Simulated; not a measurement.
# MnGa$_{4}$: a faulty run and its cure

Intended: MnGa$_{4}$, PBEsol, plane waves and PAW. The input:

```yaml
crystal:
  lattice:
    - [-2.77186439, 2.77186439, 2.77186439]
    - [2.77186439, -2.77186439, 2.77186439]
    - [2.77186439, 2.77186439, -2.77186439]
  atoms:
    - { symbol: Mn, position: [0.0, 0.0, 0.0], spin: 0.65 }
    - { symbol: Ga, position: [0.0, 0.0, 0.5] }
    - { symbol: Ga, position: [0.0, 0.5, 0.0] }
    - { symbol: Ga, position: [0.5, 0.0, 0.0] }
    - { symbol: Ga, position: [0.5, 0.5, 0.5] }
basis:
  ecutwfc: 110
kpoints:
  mp_grid: { grid: [10, 10, 10] }
hamiltonian:
  xc: pbesol
scf:
  occupations: { method: gaussian, width: 0.1 }
  max_iter: 76
output:
  forces: true
  stress: true
  eigenvalues: true
  populations: true
magnetization:
  spin_polarized: true
```

Command:

```bash
dft run input.yaml --threads 1 --pin off --max-ram 2560MiB --backend cpu --events-out ev --progress --plain --runs-dir out
```

Output, shortened (HF is the Harris–Foulkes energy, dr2 the density residual in eV):

```text
Symmetry: 48 space group operations
Space group: Im-3m (ITA 229), of the structure as read, at distance tolerance 4.4e-5 Å
k-points: 47 of 1000
PAW frozen core: Mn, regenerated for the run's functional, and the local potential with it (the file was generated under x = pbe(κ = 0.804, μ = 0.2195), c = pbe(β = 0.0667))
PAW frozen core: Ga, regenerated for the run's functional, and the local potential with it (the file was generated under x = pbe(κ = 0.804, μ = 0.2195), c = pbe(β = 0.0667))
Initial density: superposition of atomic densities
Starting moments: Σ|m| = 0.65 μB on 1 of 5 sites
SCF iter   1: HF=-18480.708277 eV  Δρ=4.65e-1 (↑4.65e-1 ↓4.37e-1) dr2=3.93e2  dr2_m=4.39e-1  M=0.054 μB ∫|m|=0.160 μB
SCF iter   2: HF=-18295.289795 eV  Δρ=3.16e-1 (↑3.16e-1 ↓2.94e-1) dr2=1.94e2  dr2_m=2.21e-1  M=0.035 μB ∫|m|=0.116 μB
SCF iter   3: HF=-18124.838837 eV  Δρ=5.94e-2 (↑5.70e-2 ↓5.94e-2) dr2=1.88e1  dr2_m=3.33e-3  M=0.011 μB ∫|m|=0.023 μB
SCF iter   4: HF=-18127.089311 eV  Δρ=2.52e-2 (↑2.42e-2 ↓2.52e-2) dr2=1.84e0  dr2_m=2.73e-3  M=-0.010 μB ∫|m|=0.012 μB
   ...
SCF iter  13: HF=-18135.392960 eV  Δρ=6.63e-6 (↑6.56e-6 ↓6.63e-6) dr2=1.04e-7  dr2_m=2.08e-10  M=0.000 μB ∫|m|=0.000 μB
SCF iter  14: HF=-18135.392960 eV  Δρ=1.40e-6 (↑1.40e-6 ↓1.39e-6) dr2=3.87e-9  dr2_m=4.89e-13  M=-0.000 μB ∫|m|=0.000 μB
SCF iter  15: F=-18135.392960 eV  HF=-18135.392960 eV  Δρ=9.88e-7 (↑9.88e-7 ↓9.83e-7) dr2=7.01e-9  dr2_m=1.07e-14  M=-0.000 μB ∫|m|=0.000 μB
SCF 1 converged in 15 iterations: F = -18135.392960 eV  dr2 = 7.01e-9
WARN: the starting moments were not kept: the SCF closed with an absolute magnetisation of 2.2e-7 μB, where they sum to 0.65 μB in size (1 site). That is at most 0.1 of that sum. Measured as dr2_m measures the in/out step, that magnetisation stands 1.0e-14 eV from none, at or under the dr2_threshold of 1.0e-7 eV: it is no larger than a step whose dr2_m would equal this threshold. The system may hold no moment …
SCF converged after 15 iterations
Magnetization: -0.0000 μB (33.5000 up, 33.5000 down)
Absolute magnetization: 0.0000 μB (∫|ρ↑−ρ↓|, with the PAW one-centre terms)
Per-site moments (μB) at R_I (Å): [(-1.2619e-7, 0.9902), (8.6868e-9, 0.9902), (8.6868e-9, 0.9902), (8.6868e-9, 0.9902), (8.6868e-9, 0.9902)]
Free energy (F): -18135.392960 eV
E sigma→0 (E₀):  -18135.389800 eV
Entropy (-TS):   -0.006320 eV (-1.264 meV/atom)
Fermi energy:    9.903379 eV
--- Forces (eV/Å), atoms counted from 1 ---
  atom   1  Mn    -0.00000000     0.00000000     0.00000000
  atom   2  Ga     0.00000000    -0.00000000     0.00000000
  atom   3  Ga     0.00000000    -0.00000000     0.00000000
  atom   4  Ga     0.00000000    -0.00000000    -0.00000000
  atom   5  Ga     0.00000000    -0.00000000     0.00000000
--- Stress (GPa, compression-positive) ---
     -193.205212       0.000000       0.000000
        0.000000    -193.205212       0.000000
       -0.000000       0.000000    -193.205212
  P = ⅓ Tr σ = -193.2052 GPa (-1932.052 kbar)
```

Problem. The run converged, but its numbers aren't those of the intended crystal and state. Why?

Solution. The fault is a cutoff far under the potentials' need. The plane waves can't represent the pseudo-wavefunctions. The cure is the recommended cutoff.

Mended input, as a difference (which also takes the iteration limit and starting moments of the reference run):

```diff
 crystal:
   atoms:
-    - { symbol: Mn, position: [0.0, 0.0, 0.0], spin: 0.65 }
+    - { symbol: Mn, position: [0.0, 0.0, 0.0], spin: 0.59 }
 basis:
-  ecutwfc: 110
+  ecutwfc: 420
 scf:
-  max_iter: 76
```

With the mended input the run converges and gives no gap, a pressure of -1.85 GPa. The faulty run's energy lay 141 eV per atom higher. The faulty run also carried warnings: seeded moment not kept.

Time of the mended run: 51 s on 1 thread of Intel(R) Xeon(R) Processor @ 2.50GHz (Skylake/Cascade Lake) (shared host), peak memory 0.57 GiB.